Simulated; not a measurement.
## A run on SiO₂

```yaml
crystal:
  lattice:
    - [-2.0577, 2.21005, 7.7862]
    - [2.0577, -2.21005, 7.7862]
    - [2.0577, 2.21005, -7.7862]
  atoms:
    - { symbol: Si, position: [0.56134, 0.81134, 0.75] }
    - { symbol: Si, position: [0.93866, 0.68866, 0.25] }
    - { symbol: Si, position: [0.81175, 0.06175, 0.75] }
    - { symbol: Si, position: [0.68825, 0.43825, 0.25] }
    - { symbol: O, position: [0.69644, 0.36527, 0.80753] }
    - { symbol: O, position: [0.05774, 0.88891, 0.69247] }
    - { symbol: O, position: [0.80356, 0.61109, 0.66883] }
    - { symbol: O, position: [0.44226, 0.13473, 0.83117] }
    - { symbol: O, position: [0.25, 0.5724, 0.3224] }
    - { symbol: O, position: [0.75, 0.9276, 0.1776] }
    - { symbol: O, position: [0.55307, 0.75, 0.30307] }
    - { symbol: O, position: [0.94693, 0.25, 0.19693] }
kpoints:
  mp_grid: { grid: [7, 7, 7] }
scf:
  occupations: { method: fermi_dirac, width: 0.02 }
  max_iter: 50
hamiltonian:
  xc: pbe
  pseudopotentials: { kind: paw }
  hubbard: { sites: [{ species: O, l: f, u_eff: 4.0 }] }
output:
  forces: true
  stress: true
  populations: true
  efg: { quadrupole_moments_barn: { O: -0.02558 }, contact_densities: true }
```

```sh
dft run input.yaml --threads 1 --pin off --max-ram 3072MiB --backend cpu --events-out ev --progress --plain --runs-dir out
```

Question: Does this calculation finish, and if not, why?

Answer: The program refused the input. The input holds a U on a shell that isn't there. The program says:

```
Error: inconsistent input (hamiltonian.hubbard.sites[].l, hamiltonian.hubbard.sites[].shell): the file of O doesn't list 4f, and it can't be added: PBE doesn't bind the shell 4f of the free atom, whose level lies at +1.15 eV. Type an atom or ion with it (hamiltonian.pseudopotentials.projection_atoms), take another file or name another shell
```

Against a sound input the change was `hamiltonian.hubbard`: not typed → {sites: [{species: O, l: f, u_eff: 4.0}]}; `scf.max_iter`: not typed → 50.

With the sound settings the run converges and gives V_zz (10²¹ V/m²) Si1 1.25 (η 0.75), Si3 4.63 (η 0.07), O5 8.89 (η 0.64), O9 8.83 (η 0.55), O11 9.02 (η 0.88); a site carries the number of its first atom in the input. At this cell the principal stresses reach 6 GPa in size with PBE, which can matter for small gradients. The largest force is 0.6 eV/Å, so the atoms aren't at the calculated equilibrium and relaxing them would move these values.
